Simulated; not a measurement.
# KNi2S2 (I4/mmm): other levels of theory at one geometry

The task here is to estimate one member of a computed series from the others.

Method: DFT at several levels, plane waves, PAW.

2 further runs of the same task are left out: 2 that didn't finish. Runs told in other sessions of the task aren't counted.

## The system as given

It takes space group I4/mmm (No. 139, tetragonal). The conventional cell has a = 3.825 Å, b = 3.825 Å, c = 12.616 Å, α = 90.00°, β = 90.00°, γ = 90.00°. K (site symmetry 4/mmm) has 8 S at 3.33 Å and 8 Ni at 3.69 Å and 4 K at 3.82 Å in its first shell of neighbours. Ni (site symmetry -4m2) has 4 S at 2.26 Å in its first shell of neighbours. S (site symmetry 4mm) has 4 Ni at 2.26 Å and 4 K at 3.33 Å in its first shell of neighbours.

Structure file:

```cif
data_structure
_symmetry_space_group_name_H-M 'P 1'
_symmetry_Int_Tables_number 1
_cell_length_a 6.8634
_cell_length_b 6.8634
_cell_length_c 6.8634
_cell_angle_alpha 147.645
_cell_angle_beta 147.645
_cell_angle_gamma 46.410
_cell_volume 92.27
loop_
_atom_site_label
_atom_site_type_symbol
_atom_site_fract_x
_atom_site_fract_y
_atom_site_fract_z
_atom_site_occupancy
K1 K 0.00000 0.00000 0.00000 1
Ni1 Ni 0.75000 0.25000 0.50000 1
Ni2 Ni 0.25000 0.75000 0.50000 1
S1 S 0.34571 0.34571 0.00000 1
S2 S 0.65429 0.65429 0.00000 1
```

An earlier run at PBE left this cell at 18.454 Å³/atom and -0.01 GPa (10×10×10 mesh), a metal on this mesh, spin moments in the atoms' spheres Ni 0.40; S 0.08 μB.

Levels to run: PBE+SOC, moments along [001]; r²SCAN; PBEsol; LDA. Hardware: 4 threads of Arm Neoverse V2, shared host.

Set-up of the first run:

Contents of input.yaml:

```yaml
crystal:
  lattice:
    - [-1.9122559249, 1.9122559249, 6.3081437972]
    - [1.9122559249, -1.9122559249, 6.3081437972]
    - [1.9122559249, 1.9122559249, -6.3081437972]
  atoms:
    - { symbol: K, position: [0.0, 0.0, 0.0] }
    - { symbol: Ni, position: [0.75, 0.25, 0.5], spin: 2.0, spin_axis: [0.0, 0.0, 1.0] }
    - { symbol: Ni, position: [0.25, 0.75, 0.5], spin: 2.0, spin_axis: [0.0, 0.0, 1.0] }
    - { symbol: S, position: [0.3457121889, 0.3457121889, 0.0] }
    - { symbol: S, position: [0.6542878111, 0.6542878111, 0.0] }
basis:
  ecutwfc: 420
  ecutrho_ratio: 4
kpoints:
  mp_grid: { grid: [10, 10, 10] }
hamiltonian:
  xc: pbe
scf:
  occupations: { method: gaussian, width: 0.05 }
output:
  forces: true
  stress: true
  eigenvalues: true
  populations: true
  dos: { projected: true, de: 0.02 }
  write_density: true
  write_potential: true
  elf: true
  volumetric_format: npy
magnetization:
  noncollinear: true
  spin_orbit: true
```

Launch:

```sh
dft run input.yaml --threads 4 --pin off --max-ram 7168MiB --backend cpu --events-out ev --progress --plain --runs-dir out
```

Steps of the session up to this table: PBE+SOC, moments along [001]; r²SCAN; PBEsol; LDA.

One table of the session follows, with a row left open; its other results are not shown here.

```
                       level  pressure (GPa)  largest spin moment (μB)
                         PBE             0.0                      0.40
                         LDA            -7.4                      0.13
                      PBEsol               ?                         ?
PBE+SOC, moments along [001]             0.0                      0.39
                      r²SCAN            -0.4                      0.89
```

Estimate the missing values for PBEsol.

**Answer.** pressure (GPa): -4.2; largest spin moment (μB): 0.31. In the column «pressure (GPa)» it lies between LDA (-7.4) and r²SCAN (-0.4).

The pressure runs from -7.4 GPa (LDA) to 0.0 GPa (PBE+SOC, moments along [001]); a negative pressure means that level wants a smaller cell, a positive one a larger cell. Total energies of different levels have different zeros and can't be compared.

Limits of these values: Warnings in the runs' records: stress scf threshold loose, stability check not made.

Run times: 5 timed runs behind this (inputs of 5 atoms) took 12 s to 1.8 min of wall time each (median 52 s), on 4 threads of Arm Neoverse V2. Among them: PBEsol single point, 12 s; LDA single point, 15 s; r2SCAN single point, 60 s; PBE single point with spin-orbit coupling, 1.8 min. This isn't a like-for-like benchmark. The machines were shared, so the times are rough. The program was a development build.
